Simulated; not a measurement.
A run of the program is set up as follows.

Contents of input.yaml:

```yaml
crystal:
  lattice:
    - [4.314, 0.0, 0.0]
    - [-2.157, 3.7360335919, 0.0]
    - [0.0, 0.0, 5.512]
  atoms:
    - { symbol: Au, position: [0.0, 0.0, 0.5] }
    - { symbol: Au, position: [0.0, 0.0, 0.0] }
    - { symbol: Sn, position: [0.6666666667, 0.3333333333, 0.75] }
    - { symbol: Sn, position: [0.3333333333, 0.6666666667, 0.25] }
hamiltonian:
  xc: revpbe
  pseudopotentials: { kind: paw }
kpoints:
  mp_grid: { grid: [7, 7, 5] }
  band_path:
    path:
      - [[0.0, 0.0, 0.0], [0.5, 0.0, 0.0], [0.3333333333, 0.3333333333, 0.0], [0.0, 0.0, 0.0], [0.0, 0.0, 0.5], [0.5, 0.0, 0.5], [0.3333333333, 0.3333333333, 0.5], [0.0, 0.0, 0.5]]
      - [[0.5, 0.0, 0.5], [0.5, 0.0, 0.0]]
      - [[0.3333333333, 0.3333333333, 0.0], [0.3333333333, 0.3333333333, 0.5]]
    npoints: 14
scf:
  occupations: { method: fermi_dirac, width: 0.05 }
  n_extra_bands: 10
output:
  forces: true
  stress: true
  eigenvalues: true
  fatbands: true
  write_density: true
  write_potential: true
  elf: true
  volumetric_format: npy
```

Potentials or basis: built-in PAW.

Launch:

```console
$ dft run input.yaml --threads 2 --pin off --max-ram 5632MiB --backend cpu --events-out ev --progress --plain --runs-dir out
```

(1) Predict the pressure.

(2) Predict the band gap on the k mesh.

Results:

(1) 8.3 GPa.

(2) none (metal or under the smearing width).

Caveat: spin-orbit coupling is left out, which moves the levels of the heavy elements; the PAW data sets come from PBE, with cores solved anew for the run's functional, which leaves a small shift of forces and pressure.

Timing: the revPBE band structure behind this (4 atoms in its input) needed 4.3 s on 2 threads of AMD EPYC 9R45 (Zen 5), with a peak memory of 0.59 GiB. The host was shared, and the program was a development build.
